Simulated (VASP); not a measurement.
Input of a VASP 6.6.1 run:

The input INCAR:

```
SYSTEM = YC2
PREC = Accurate
ENCUT = 520
EDIFF = 1E-6
ISMEAR = -1
SIGMA = 0.05
LREAL = .False.
LASPH = .True.
NELM = 60
ALGO = Normal
ISIF = 2
LWAVE = .False.
LCHARG = .False.
LMAXMIX = 4
LDAU = .True.
LDAUTYPE = 2
LDAUL = 2 -1
LDAUU = 8 0
LDAUJ = 0 0
LDAUPRINT = 1
METAGGA = R2SCAN
LMIXTAU = .True.
NBANDS = 16
```

File KPOINTS:

```
Automatic mesh
0
Gamma
  10 10 10
  0 0 0
```

File POSCAR:

```
YC2
1.0
   -1.8385500000      1.8385500000      3.0941000000
    1.8385500000     -1.8385500000      3.0941000000
    1.8385500000      1.8385500000     -3.0941000000
Y C
1 2
Direct
    0.0000000000      0.0000000000      0.0000000000
    0.6049000000      0.6049000000      0.0000000000
    0.3951000000      0.3951000000      0.0000000000
```

Potentials or basis: VASP PAW PBE potentials, release 64 (Y_sv, C).

Launch:

```console
$ cat potpaw_PBE.64/Y_sv/POTCAR potpaw_PBE.64/C/POTCAR > POTCAR
$ mpirun -np 1 vasp_std > vasp.out
```

Question: Estimate the band gap on the k mesh.

Answer: None (metal or under the smearing width).

Question: What does it give for the pressure?

Answer: 14.4 GPa.

Question: Estimate the largest force.

Answer: 0.271 eV/Å.

Eigenvalues of the final occupation matrices:
```tsv
site	spin	trace	eigenvalues
site 1 d	1	0.35	0.02 0.07 0.07 0.08 0.11
site 1 d	2	0.35	0.02 0.07 0.07 0.08 0.11
```

Caveat: the PAW data sets were made with another functional, which shifts forces and pressure a little; U without spin polarisation on a metal has little footing; the U is typed as a test and isn't derived for this compound.

Timing: the r2SCAN+U single point behind this (3 atoms in its input) needed 4.5 min of wall time on one MPI rank of AMD EPYC 9R45 (Zen 5). The host was shared with other jobs.
